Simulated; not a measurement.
# Two states of SiNi₂O₄

```
CELL_PARAMETERS angstrom
0.00000 3.94035 3.94035
3.94035 0.00000 3.94035
3.94035 3.94035 0.00000
ATOMIC_POSITIONS crystal
Ni 0.50000 0.50000 0.50000
Ni 0.00000 0.50000 0.50000
Ni 0.50000 0.50000 0.00000
Ni 0.50000 0.00000 0.50000
Si 0.12500 0.12500 0.12500
Si 0.87500 0.87500 0.87500
O 0.24340 0.24340 0.24340
O 0.23020 0.75660 0.75660
O 0.24340 0.24340 0.76980
O 0.75660 0.23020 0.75660
O 0.76980 0.24340 0.24340
O 0.75660 0.75660 0.75660
O 0.24340 0.76980 0.24340
O 0.75660 0.75660 0.23020
```

Single point with PBE, with U_eff = 5.4 eV on Ni d (all-electron-ortho-atomic projectors). Cutoff 420 eV, PAW datasets, 5×5×5 Γ-centred k mesh, fermi-dirac filling (width 0.0956 eV).

State A: Ni1 up, Ni2 up, Ni3 up, Ni4 up (collinear spin). State B: Ni1 up, Ni2 up, Ni3 up, Ni4 down (collinear spin).

Problem. Compare the two self-consistent states.

Solution. State A is lower by 1.3 meV an atom at zero smearing.

| state | free energy (meV/atom) | largest moment in a small sphere (μB) | net moment (μB/cell) | gap on mesh (eV) | pressure (GPa) | largest force (eV/Å) |
| --- | --- | --- | --- | --- | --- | --- |
| A | 0.0 | 1.67 | 8.00 | 3.16 | 26.9 | 0.75 |
| B | 1.3 | 1.68 | 4.00 | 3.15 | 26.9 | 0.76 |

Origin: a database entry at a rescaled volume. Caveats: atoms or cell far from equilibrium; gaps of Fe, Co and Ni magnets come out low on these datasets; an odd or shifted mesh can miss the band edges, so this level's true gap may be smaller.

Of two timed runs behind this (inputs of 14 atoms), the shorter needed 72 s of wall time and the longer 2 min, on 2 threads (processor not recorded). The program was a development build.
